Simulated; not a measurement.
An input and the part of its output that reports the observables at the nuclei.

The cell is a Materials Project structure (computed, not necessarily an observed phase).

```yaml
crystal:
  lattice:
    - [5.1598461232, 0.0, 0.0]
    - [-2.5799230616, 4.4685578223, 0.0]
    - [0.0, 0.0, 14.284583]
  atoms:
    - { symbol: Li, position: [0.0, 0.0, 0.0] }
    - { symbol: Li, position: [0.0, 0.0, 0.5] }
    - { symbol: Al, position: [0.3333333333, 0.6666666667, 0.0] }
    - { symbol: Al, position: [0.6666666667, 0.3333333333, 0.0] }
    - { symbol: Al, position: [0.6666666667, 0.3333333333, 0.5] }
    - { symbol: Al, position: [0.3333333333, 0.6666666667, 0.5] }
    - { symbol: H, position: [0.0, 0.688658, 0.36671] }
    - { symbol: H, position: [0.311342, 0.311342, 0.36671] }
    - { symbol: H, position: [0.688658, 0.0, 0.36671] }
    - { symbol: H, position: [0.0, 0.311342, 0.63329] }
    - { symbol: H, position: [0.688658, 0.688658, 0.63329] }
    - { symbol: H, position: [0.311342, 0.0, 0.63329] }
    - { symbol: H, position: [0.0, 0.311342, 0.86671] }
    - { symbol: H, position: [0.688658, 0.688658, 0.86671] }
    - { symbol: H, position: [0.311342, 0.0, 0.86671] }
    - { symbol: H, position: [0.0, 0.688658, 0.13329] }
    - { symbol: H, position: [0.311342, 0.311342, 0.13329] }
    - { symbol: H, position: [0.688658, 0.0, 0.13329] }
    - { symbol: Cl, position: [0.0, 0.0, 0.75] }
    - { symbol: Cl, position: [0.0, 0.0, 0.25] }
    - { symbol: O, position: [0.0, 0.632064, 0.43223] }
    - { symbol: O, position: [0.367936, 0.367936, 0.43223] }
    - { symbol: O, position: [0.632064, 0.0, 0.43223] }
    - { symbol: O, position: [0.0, 0.367936, 0.56777] }
    - { symbol: O, position: [0.632064, 0.632064, 0.56777] }
    - { symbol: O, position: [0.367936, 0.0, 0.56777] }
    - { symbol: O, position: [0.0, 0.367936, 0.93223] }
    - { symbol: O, position: [0.632064, 0.632064, 0.93223] }
    - { symbol: O, position: [0.367936, 0.0, 0.93223] }
    - { symbol: O, position: [0.0, 0.632064, 0.06777] }
    - { symbol: O, position: [0.367936, 0.367936, 0.06777] }
    - { symbol: O, position: [0.632064, 0.0, 0.06777] }
kpoints:
  mp_grid: { grid: [6, 6, 2] }
scf:
  occupations: { method: fermi_dirac, width: 0.02 }
hamiltonian:
  xc: r2scan
  pseudopotentials: { kind: paw }
output:
  forces: true
  stress: true
  populations: true
  efg:
    quadrupole_moments_barn: { Li: -0.0401, Al: 0.1466, H: 0.00285783, Cl: -0.08112, O: -0.02558 }
    contact_densities: true
```

```sh
dft run input.yaml --threads 1 --pin off --max-ram 2560MiB --backend cpu --events-out ev --progress --plain --runs-dir out
```

Of the output, the block on the nuclei alone is shown; the set-up, the SCF iterations, energies, forces and stress are cut. One atom of each set with nearly equal values is shown.

```
--- PAW observables at the nuclei: V_zz in 10²¹ V/m², potentials from the cell's mean, atoms counted from 1 ---
  atom   1  Li V_zz =    +0.093399   η = 0.0000   by run symmetry: allowed   C_q = -0.0906 MHz
            electrostatic potential = -166.329843 V   contact ρ = 94.012108 e/Å³
  atom   3  Al V_zz =    +0.273439   η = 0.0000   by run symmetry: allowed   C_q = +0.9693 MHz
            electrostatic potential = -1222.957732 V   contact ρ = 10059.911958 e/Å³
  atom   7  H  V_zz =    +3.671373   η = 0.0497   by run symmetry: allowed   C_q = +0.2537 MHz
            electrostatic potential = -35.011766 V   contact ρ = 2.828817 e/Å³
  atom  19  Cl V_zz =    +0.008257   η = 0.0000   by run symmetry: allowed   C_q = -0.0162 MHz
            electrostatic potential = -1772.393179 V   contact ρ = 24060.030750 e/Å³
  atom  21  O  V_zz =   +12.003158   η = 0.5130   by run symmetry: allowed   C_q = -7.4242 MHz
            electrostatic potential = -617.187560 V   contact ρ = 2148.649848 e/Å³
```

The largest force is 0.6 eV/Å, so the atoms aren't at the calculated equilibrium and relaxing them would move these values. With these PAW files V_zz is typically within 2 to 3 % of all-electron values, but misses above 10 % occur on Al, Li.

Cost: a run of the calculation behind this (32 atoms in its input) took 65 s on one thread of Arm Neoverse V2. The host was shared with other jobs. The program was a development build.
